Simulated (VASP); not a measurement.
# Find the fault: BN, phonon-limited transport

BN, F-43m (no. 216), 2 atoms in the cell. PBE, Boltzmann transport, phonon-limited lifetimes; PAW potentials N, B (PBE set).

The run ends normally, but its results are wrong: hole mobility at 300 K 63.28 in place of 587.1 cm^2/(V s); electron mobility at 300 K 623.3 in place of 1063 cm^2/(V s).

The input:

INCAR.step1:
```
SYSTEM = BN
  PREC = Accurate
  ENCUT = 520
  EDIFF = 1E-8
  LREAL = .FALSE.
  LASPH = .TRUE.
  LWAVE = .FALSE.
  LCHARG = .FALSE.
  ALGO = Normal
  NELM = 100
  ISMEAR = 0
  SIGMA = 0.01
  EFERMI = MIDGAP
  GGA = PE
  IBRION = 2
  ISIF = 3
  NSW = 60
  EDIFFG = -0.001
```

INCAR.step2, as INCAR.step1 but for:
```
- IBRION = 2
- ISIF = 3
- NSW = 60
- EDIFFG = -0.001
+ LEPSILON = .TRUE.
```

INCAR.step3:
```
SYSTEM = BN
  PREC = Accurate
  ENCUT = 520
  EDIFF = 1E-6
  LREAL = .FALSE.
  LASPH = .TRUE.
  LWAVE = .FALSE.
  LCHARG = .FALSE.
  ALGO = Normal
  NELM = 100
  ISMEAR = 0
  SIGMA = 0.01
  EFERMI = MIDGAP
  GGA = PE
  IBRION = 6
  NFREE = 2
  POTIM = 0.015
  NSW = 1
  ELPH_POT_GENERATE = .TRUE.
  ELPH_POT_LATTICE = 0.0000000000 1.8127103824 1.8127103824 1.8127103824 0.0000000000 1.8127103824 1.8127103824 1.8127103824 0.0000000000
  PHON_DIELECTRIC = 4.61440 0.00000 0.00000 0.00000 4.61440 0.00000 0.00000 0.00000 4.61440
  PHON_BORN_CHARGES = -1.91136 0.00000 0.00000 0.00000 -1.91136 0.00000 0.00000 0.00000 -1.91136 1.91136 0.00000 0.00000 0.00000 1.91136 0.00000 0.00000 0.00000 1.91136
  KPAR = 4
```

INCAR.step4:
```
SYSTEM = BN
  PREC = Accurate
  ENCUT = 520
  EDIFF = 1E-8
  LREAL = .FALSE.
  LASPH = .TRUE.
  LWAVE = .FALSE.
  LCHARG = .FALSE.
  ALGO = Normal
  NELM = 100
  ISMEAR = 0
  SIGMA = 0.01
  EFERMI = MIDGAP
  GGA = PE
  ELPH_MODE = TRANSPORT
  ELPH_IGNORE_IMAG_PHONONS = .TRUE.
  ELPH_SCATTERING_APPROX = SERTA
  ELPH_ISMEAR = -24
  KPAR = 8
  ELPH_SELFEN_CARRIER_DEN = -1e17 1e17
  ELPH_SELFEN_TEMPS = 200 300 400
  TRANSPORT_NEDOS = 501
  ELPH_FERMI_NEDOS = 2001
  ELPH_NBANDS = 12
  ELPH_SELFEN_G_SKIP = .TRUE.
```

KPOINTS.step1:
```
k-points
0
Gamma
  14 14 14
```

KPOINTS.step2:
```
k-points
0
Gamma
  16 16 16
```

KPOINTS.step3:
```
Automatic mesh
0
Gamma
  3 3 3
  0 0 0
```

KPOINTS.step4:
```
k-points
0
Gamma
  9 9 9
```

KPOINTS_ELPH:
```
Automatic mesh
0
Gamma
  22 22 22
  0 0 0
```

POSCAR.step1:
```
BN
1.0
    0.0000000000      1.8130010000      1.8130010000
    1.8130010000      0.0000000000      1.8130010000
    1.8130010000      1.8130010000      0.0000000000
N B
1 1
Direct
    0.2500000000      0.2500000000      0.2500000000
    0.0000000000      0.0000000000      0.0000000000
```

POSCAR.step2:
```
N  B
 1.0000000000000000
     0.0000000000000000    1.8127103824282838    1.8127103824282838
     1.8127103824282838   -0.0000000000000000    1.8127103824282838
     1.8127103824282838    1.8127103824282838   -0.0000000000000000
 N   B
   1   1
Direct
  0.2500000000000000  0.2500000000000000  0.2500000000000000
  0.0000000000000000  0.0000000000000000 -0.0000000000000000
```

POSCAR.step3:
```
N  B
 1.0000000000000000
     0.0000000000000000    3.6254207648565675    3.6254207648565675
     3.6254207648565675    0.0000000000000000    3.6254207648565675
     3.6254207648565675    3.6254207648565675    0.0000000000000000
 N   B
   8   8
Direct
  0.1250000000000000  0.1250000000000000  0.1250000000000000
  0.1249999999999998  0.1249999999999998  0.6250000000000002
  0.1250000000000000  0.6250000000000002  0.1250000000000000
  0.1249999999999998  0.6249999999999998  0.6250000000000002
  0.6250000000000002  0.1250000000000000  0.1250000000000000
  0.6249999999999998  0.1249999999999998  0.6250000000000002
  0.6250000000000002  0.6250000000000002  0.1250000000000000
  0.6249999999999998  0.6249999999999998  0.6250000000000002
  0.0000000000000000  0.0000000000000000 -0.0000000000000000
 -0.0000000000000001 -0.0000000000000001  0.5000000000000000
  0.0000000000000000  0.5000000000000000 -0.0000000000000000
  0.0000000000000000  0.5000000000000000  0.4999999999999999
  0.5000000000000000  0.0000000000000000 -0.0000000000000000
  0.5000000000000000  0.0000000000000000  0.4999999999999999
  0.5000000000000000  0.5000000000000000 -0.0000000000000000
  0.4999999999999999  0.4999999999999999  0.5000000000000000
```

Commands (each step's output is kept before the next begins):
```
cat potpaw_PBE.64/N/POTCAR potpaw_PBE.64/B/POTCAR > POTCAR
cp INCAR.step1 INCAR
cp KPOINTS.step1 KPOINTS
cp POSCAR.step1 POSCAR
mpirun -np 8 vasp_std > vasp.out
cp CONTCAR POSCAR
cp INCAR.step2 INCAR
cp KPOINTS.step2 KPOINTS
cp POSCAR.step2 POSCAR
mpirun -np 8 vasp_std > vasp.out
cp INCAR.step3 INCAR
cp KPOINTS.step3 KPOINTS
cp POSCAR.step3 POSCAR
mpirun -np 8 vasp_std > vasp.out
cp CONTCAR_ELPH POSCAR
cp INCAR.step4 INCAR
cp KPOINTS.step4 KPOINTS
mpirun -np 8 vasp_std > vasp.out
```

## Answer

Cause: matrix elements skipped.

Changes that mend it:
```
(step 4)
- ELPH_SELFEN_G_SKIP = True
```

The working inputs serve as the yardstick here. Their own meshes and cutoffs needn't be converged.

Cost: 3 timed runs behind this (inputs of 2 atoms) took 74 s to 65 min of wall time each, on 8 MPI ranks of Intel Xeon 6975P-C (Granite Rapids). Among them: PBE relaxation, 65 min. The hosts were shared with other jobs.
